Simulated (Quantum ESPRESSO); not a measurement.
Runs of Quantum ESPRESSO 7.5 on AgI. Symmetry: F-43m, No. 216, cubic system. The conventional cell has a = 6.473 Å, b = 6.473 Å, c = 6.473 Å, α = 90.00°, β = 90.00°, γ = 90.00°. I (site symmetry -43m) is surrounded by 4 Ag at 2.80 Å. Around Ag (site symmetry -43m) lie 4 I at 2.80 Å. Measurements of this composition are mostly on another form, of space group No. 229.

```tsv
task	level	potentials or basis	spin	cutoff (eV)	form of the LDA correlation	gap on the mesh (eV)	pressure (GPa)	V0 of scaled cells (Å³/atom)	B0 (GPa)
band structure	PBE	PseudoDojo 0.4.1 SR PBE standard	off	1116	-	(a)	(b)	-	-
equation of state	LDA	PseudoDojo 0.4.1 SR LDA standard	off	1170	PW92	-	-	32.11	41
band structure	LDA	PseudoDojo 0.4.1 SR LDA standard	off	1170	PW92	1.05	-2.0	-	-
band structure	PBEsol	PseudoDojo 0.4.1 SR PBEsol standard	off	1116	-	(c)	-0.3	-	-
band structure	PBE	PseudoDojo 0.4 FR PBE standard	SOC, no magnetisation	1116	-	1.11	2.3	-	-
equation of state	PBE+D3(BJ)	PseudoDojo 0.4.1 SR PBE standard	off	1116	-	-	-	34.58	31
```

Alike in all rows: cell as given; k mesh 7 × 7 × 7; smearing fermi-dirac 0.05 eV.

Estimate the missing entries.

(a) 1.34; (b) 2.2; (c) 1.20.

Caveats: spin-orbit coupling is left out, which moves the levels of the heavy elements (some runs).

A k mesh can miss the band edges, and rows without SOC leave out spin-orbit coupling on Ag, I.

Wall-clock times with 2 atoms in the input: PBEsol band structure, 1.9 min; PBE band structure, 1.9 min; LDA band structure, 2.4 min; PBE+D3(BJ) equation of state, 5.9 min; LDA equation of state, 6.1 min; PBE band structure with spin-orbit coupling, 9.3 min. They ran on one thread of Arm Neoverse V1. The times give a sense of scale, and aren't a controlled comparison. The hosts were shared with other jobs.
